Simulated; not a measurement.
¹⁷O fingerprints of the forms of ZrO2

Method: Kohn–Sham DFT, r2SCAN, plane waves and PAW, scalar-relativistic, 500 eV cutoff. Q(¹⁷O) = -25.58 mb, I = 5/2. The cells come from the COD and the Materials Project (computed, not necessarily observed phases), with the atoms as given or relaxed (PBE, cell held). Spin–orbit coupling is left out.

Q: Rank the structures by their largest ¹⁷O |C_Q|, smallest first.
A.
ZrO2
Space group Pbca (No. 61); a = 5.2188, b = 5.3104, c = 10.2164 Å.

```csv
site,Wyckoff,site symmetry,x,y,z
Zr,8c,1,0.5409,0.8412,0.1382
O9,8c,1,0.8346,0.6699,0.0338
O11,8c,1,0.2489,0.0871,0.2246
```
B.
ZrO2
Space group Fm-3m (No. 225); a = 5.0900 Å.

| site | Wyckoff | site symmetry | x | y | z |
| --- | --- | --- | --- | --- | --- |
| Zr | 4a | m-3m | 0.0000 | 0.0000 | 0.0000 |
| O | 8c | -43m | 0.2500 | 0.2500 | 0.2500 |

A: B (0 MHz), A (0.960 MHz).

Cost: of two timed runs behind this (inputs of 3 to 24 atoms), the shorter needed 4.2 s of wall time and the longer 43 s, on one thread of AMD EPYC 9R45 (Zen 5) or Intel Xeon Platinum 8488C (Sapphire Rapids). The hosts were shared, so the times are rough. The program was a development build.
